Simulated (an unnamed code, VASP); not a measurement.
# Tl3Cl in VASP and in the unnamed code

Contents of INCAR:

```
SYSTEM = Tl3Cl
ALGO = Normal
EDIFF = 1E-6
ENCUT = 520
GGA = PE
ISIF = 2
ISMEAR = 0
LASPH = .TRUE.
LCHARG = .FALSE.
LREAL = .FALSE.
LWAVE = .FALSE.
NELM = 100
PREC = Accurate
SIGMA = 0.02
```

Contents of KPOINTS:

```
k-points
0
G
  6 6 6
  0 0 0
```

Contents of POSCAR:

```
Tl3Cl
1.0
    5.0136800000      0.0000000000      0.0000000000
    0.0000000000      5.0136800000      0.0000000000
    0.0000000000      0.0000000000      5.0136800000
Tl Cl
3 1
Cartesian
    2.5068400000      2.5068400000      0.0000000000
    2.5068400000      0.0000000000      2.5068400000
    0.0000000000      2.5068400000      2.5068400000
    0.0000000000      0.0000000000      0.0000000000
```

The input input.yaml:

```yaml
crystal:
  lattice:
    - [5.01368, 0.0, 0.0]
    - [0.0, 5.01368, 0.0]
    - [0.0, 0.0, 5.01368]
  atoms:
    - { symbol: Tl, position: [0.5, 0.5, 0.0] }
    - { symbol: Tl, position: [0.5, 0.0, 0.5] }
    - { symbol: Tl, position: [0.0, 0.5, 0.5] }
    - { symbol: Cl, position: [0.0, 0.0, 0.0] }
hamiltonian:
  xc: pbe
  pseudopotentials: { kind: paw }
kpoints:
  mp_grid: { grid: [6, 6, 6] }
scf:
  occupations: { method: gaussian, width: 0.02 }
output:
  forces: true
  stress: true
  eigenvalues: true
```

The cell comes from a database or a generator and needn't be the stable form of this composition.

Alike in both runs: task single point; functional PBE; k mesh 6 × 6 × 6; occupations gaussian, width 0.02 eV; no spin polarisation.

|  | VASP | unnamed code |
| --- | --- | --- |
| version | VASP 6.6.1 | unnamed code |
| potentials or method | VASP PAW PBE potentials, release 54 (Tl_d, Cl) | unnamed-code PAW |
| plane-wave cutoff (eV) | 520 | 420 |
| valence electrons in the cell | 46 | 46 |

```csv
,VASP,unnamed code,unnamed code less VASP
gap on the k mesh at the Fermi level (eV),none,none,-
pressure (GPa),-0.1,-0.1,+0.06
```

A gap of «none» marks a metal or a gap that the smearing closes.

Spin-orbit coupling is left out, which matters for the levels of Tl.

Cost of the runs:

- unnamed code: 1.7 s of wall time on 2 threads of an Intel Xeon Platinum 8223CL (Skylake/Cascade Lake), started by `dft run input.yaml --threads 2 --pin off --max-ram 5632MiB --backend cpu --events-out ev --progress --plain --runs-dir out`.

Each run was timed once on a host shared with other jobs, which can slow it. A run may also have computed things that aren't shown. The unnamed code was a development build.
